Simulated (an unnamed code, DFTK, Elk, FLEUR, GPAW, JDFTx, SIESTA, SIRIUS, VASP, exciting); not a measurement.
# One calculation of Nb, 10 ways

```
CELL_PARAMETERS angstrom
-1.66395 1.66395 1.66395
1.66395 -1.66395 1.66395
1.66395 1.66395 -1.66395
ATOMIC_POSITIONS crystal
Nb 0.00000 0.00000 0.00000
```

Alike in all runs: task equation of state; functional PBEsol; k mesh 11 × 11 × 11; occupations fermi-dirac, width 0.05 eV; no spin polarisation; no spin-orbit coupling.

```tsv
program and potentials	plane-wave cutoff (eV)	notes	equilibrium volume (Å³/atom)	bulk modulus (GPa)
SIESTA, files PseudoDojo sr-pbesol-0.4.1-standard, DZP (energy shift 0.003 Ry; two zetas on semicore shells)	-	atomic basis	17.76	187.0
unnamed code, all-electron LAPW, scalar-relativistic	-	-	17.59	181.0
Elk, all-electron APW+lo, large basis	-	-	17.59	181.4
DFTK, PseudoDojo SR PBEsol 0.4.1 standard (PBEsol)	1116	-	17.61	181.2
JDFTx, PseudoDojo-SR-PBEsol-0.4.1-standard with smoothed tails	1116	-	17.61	181.1
FLEUR, all-electron, FLAPW	-	-	17.59	181.2
GPAW, PAW data sets generated for this functional	600	-	17.52	181.4
SIRIUS, all-electron FP-LAPW, apw+lo standard	-	-	17.58	180.3
exciting, all-electron LAPW+lo, shipped species files, valence relativity iora*	-	-	?	?
VASP, PBE PAW files Nb_sv, 520 eV	520	potentials made for PBE	17.58	182.2
```

Q: Estimate from the other rows what the run with exciting, all-electron LAPW+lo, shipped species files, valence relativity iora* gave.

A: Equilibrium volume 17.60 Å³/atom; bulk modulus 181.4 GPa. The other rows, which needn't bracket it: equilibrium volume 17.52 to 17.76; bulk modulus 180.3 to 187.0.

Time and hardware: PBEsol equation of state in the unnamed code, 32 s on one thread. The hosts were shared, so the times are rough. The unnamed code was a development build.
